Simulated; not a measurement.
# ScTe: which structure is lowest, part 2 of 3

Aim: relax 2 candidate structures of ScTe by the same steps and rank them by energy.

DFT PBE, scalar-relativistic, plane waves, PAW.

## 4. Changed: occupations.method tetrahedron, accuracy medium, ecutwfc left out, width left out

The COD entry's cell or inner coordinates are ideal or old and differ from later refinements, so a difference from it is no clean test against experiment.

File input.yaml:

```yaml
crystal:
  lattice:
    - [4.1228653934, 0.0, 0.0]
    - [-2.0614326967, 3.5705061671, 0.0]
    - [0.0, 0.0, 6.9873285577]
  atoms:
    - { symbol: Sc, position: [0.0, 0.0, 0.0] }
    - { symbol: Sc, position: [0.0, 0.0, 0.5] }
    - { symbol: Te, position: [0.3333333333, 0.6666666667, 0.25] }
    - { symbol: Te, position: [0.6666666667, 0.3333333333, 0.75] }
kpoints:
  mp_grid: { grid: [12, 12, 8] }
hamiltonian:
  xc: pbe
scf:
  occupations: { method: tetrahedron }
output:
  forces: true
  eigenvalues: true
  stress: true
accuracy: medium
```

Launch:

```
dft run input.yaml --threads 1 --pin off --max-ram 2560MiB --backend cpu --events-out ev --progress --plain --runs-dir out
```

Standard output, cut to the lines that bear on the results:

```text
Warning: output.forces, output.stress, relax.cell or npt_langevin: where a Kohn–Sham band that disperses or a degenerate level is filled in part under the method tetrahedron, the forces or the stress that this run publishes need not agree with its energy (scf.occupations.method in the [...]
Warning: RAYON_NUM_THREADS=1 ignored (pool sized by the plan → 1); use --threads N
[...]
Pseudopotentials: kind: paw
Pseudopotential: Sc, paw, valence charge 11, recommended cutoff 420 eV (normal), Sc.paw
Pseudopotential: Te, paw, valence charge 16, recommended cutoff 420 eV (normal), Te.paw
[...]
Free energy (F): -18236.232140 eV
[...]
E sigma→0 (E₀):  -18236.232140 eV
Entropy (-TS):   -0.000172 eV (-0.043 meV/atom)
Fermi energy:    11.620289 eV
[...]
--- Forces (eV/Å), atoms counted from 1 ---
  atom   1  Sc     0.00000000    -0.00000000    -0.00000000
  atom   2  Sc     0.00000000    -0.00000000     0.00000000
  atom   3  Te    -0.00000000     0.00000000    -0.00000000
  atom   4  Te    -0.00000000    -0.00000000     0.00000000
[...]
--- Stress (GPa, compression-positive) ---
        0.090023      -0.000000       0.000000
       -0.000000       0.090023       0.000000
        0.000000       0.000000      -0.182125
  P = ⅓ Tr σ = -0.0007 GPa (-0.007 kbar)
--- Band table (eV; the first three rows and the last of 95) ---
[...]
```

Run time: 16 s. Hardware: 1 thread of Arm Neoverse V2, shared host; peak memory 0.51 GiB.

| run | ending | energy change | pressure (GPa) | gap (eV) | force (eV/Å) | cycles | time |
| --- | --- | --- | --- | --- | --- | --- | --- |
| step 3 | converged | 0 | 0.0 | 0.00 | 0.00 | - | 1.7 min |
| variant | converged | +0.2 meV/atom (σ→0) | 0.0 | 0.00 | 0.00 | 7 | 16 s |

Changing the smearing and accuracy level hardly moves the energy: +0.2 meV/atom.

## 5. Candidate B: structure reported for this formula (P6_3/mmc, No. 194)

Symmetry: P6_3/mmc, No. 194, hexagonal system. Conventional cell: a = 4.097 Å, b = 4.097 Å, c = 13.602 Å, α = 90.00°, β = 90.00°, γ = 120.00°. Sc (site symmetry 3m) is surrounded by 6 Te at 2.86 to 2.97 Å. Te (site symmetry -6m2) is surrounded by 6 Sc at 2.97 Å. Te (site symmetry -3m) is surrounded by 6 Sc at 2.86 Å.

```cif
data_structure
_symmetry_space_group_name_H-M 'P 1'
_symmetry_Int_Tables_number 1
_cell_length_a 4.0969
_cell_length_b 4.0969
_cell_length_c 13.6020
_cell_angle_alpha 90.000
_cell_angle_beta 90.000
_cell_angle_gamma 120.000
_cell_volume 197.72
loop_
_atom_site_label
_atom_site_type_symbol
_atom_site_fract_x
_atom_site_fract_y
_atom_site_fract_z
_atom_site_occupancy
Sc1 Sc 0.33333 0.66667 0.61830 1
Sc2 Sc 0.66667 0.33333 0.11830 1
Sc3 Sc 0.33333 0.66667 0.88170 1
Sc4 Sc 0.66667 0.33333 0.38170 1
Te1 Te 0.33333 0.66667 0.25000 1
Te2 Te 0.66667 0.33333 0.75000 1
Te3 Te 0.00000 0.00000 0.00000 1
Te4 Te 0.00000 0.00000 0.50000 1
```

## 6. Quick check of gap, pressure and forces (candidate B)

File input.yaml:

```yaml
crystal:
  lattice:
    - [4.0969002266, 0.0, 0.0]
    - [-2.0484501133, 3.548019673, 0.0]
    - [0.0, 0.0, 13.602]
  atoms:
    - { symbol: Sc, position: [0.3333333333, 0.6666666667, 0.6183] }
    - { symbol: Sc, position: [0.6666666667, 0.3333333333, 0.1183] }
    - { symbol: Sc, position: [0.3333333333, 0.6666666667, 0.8817] }
    - { symbol: Sc, position: [0.6666666667, 0.3333333333, 0.3817] }
    - { symbol: Te, position: [0.3333333333, 0.6666666667, 0.25] }
    - { symbol: Te, position: [0.6666666667, 0.3333333333, 0.75] }
    - { symbol: Te, position: [0.0, 0.0, 0.0] }
    - { symbol: Te, position: [0.0, 0.0, 0.5] }
basis:
  ecutwfc: 420
kpoints:
  mp_grid: { grid: [6, 6, 2] }
hamiltonian:
  xc: pbe
scf:
  occupations: { method: gaussian, width: 0.1 }
  lower_state_search: "off"
output:
  forces: true
  stress: true
  eigenvalues: true
```

Launch:

```
dft run input.yaml --threads 1 --pin off --max-ram 2560MiB --backend cpu --events-out ev --progress --plain --runs-dir out
```

Standard output, cut to the lines that bear on the results:

```text
[...]
SCF converged after 8 iterations
Free energy (F): -36472.355827 eV
[...]
E sigma→0 (E₀):  -36472.346997 eV
Entropy (-TS):   -0.017660 eV (-2.207 meV/atom)
Fermi energy:    12.222688 eV
[...]
--- Forces (eV/Å), atoms counted from 1 ---
  atom   1  Sc     0.00000000     0.00000000     0.06331994
  atom   2  Sc     0.00000000    -0.00000000     0.06331994
  atom   3  Sc     0.00000000     0.00000000    -0.06331994
[...]
  atom   5  Te     0.00000000     0.00000000     0.00000000
  atom   6  Te    -0.00000000    -0.00000000     0.00000000
  atom   7  Te     0.00000000     0.00000000     0.00000000
  atom   8  Te    -0.00000000    -0.00000000     0.00000000
[...]
--- Stress (GPa, compression-positive) ---
        2.023028      -0.000000       0.000000
       -0.000000       2.023028       0.000000
        0.000000       0.000000       2.378542
  P = ⅓ Tr σ = 2.1415 GPa (21.415 kbar)
--- Band table (eV; the first three rows and the last of 14) ---
[...]
```

It took 9.7 s on 1 thread of Arm Neoverse V2, shared host; peak memory 0.49 GiB.

The probe gives pressure 2.1 GPa, largest force 0.06 eV/Å, gap on this mesh none (metal). By this gap the next run takes a mesh of 12×12×4.

(Continued in part 3 of 3.)
